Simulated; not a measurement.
LiH:

```
CELL_PARAMETERS angstrom
0.00000 2.03675 2.03675
2.03675 0.00000 2.03675
2.03675 2.03675 0.00000
ATOMIC_POSITIONS crystal
Li 0.00000 0.00000 0.00000
H 0.50000 0.50000 0.50000
```

Base run:

```yaml
Program: an electronic-structure code
Functional: PBEsol
Potentials_or_basis: all-electron LAPW, scalar-relativistic
Cutoff: 175 eV (chosen from the basis error)
Basis_error_allowed: 0.001 eV/atom
k_mesh: 11 × 11 × 11
Occupations: fermi-dirac, width 0.05 eV
Spin: no spin polarisation
```

Its results: band gap on the k mesh 2.98 eV, direct; pressure -2.3 GPa.

The run is repeated on the same cell with these changes: functional from PBEsol to r2SCAN. What comes out?

Band gap on the k mesh 3.85 eV, direct; pressure -1.7 GPa.

r2SCAN gives the wider gap, since meta-GGAs in the generalised Kohn-Sham scheme recover part of the derivative discontinuity.

Caveats: the mesh misses the band edges, which the band path finds closer together.

Wall time of the runs with 2 atoms in the input: PBEsol band structure, 2.6 s; r2SCAN band structure, 3.4 s. They ran on one thread of Arm Neoverse V1. The times give a sense of scale, and aren't a controlled comparison. The hosts were shared, so the times are rough. The program was a development build.
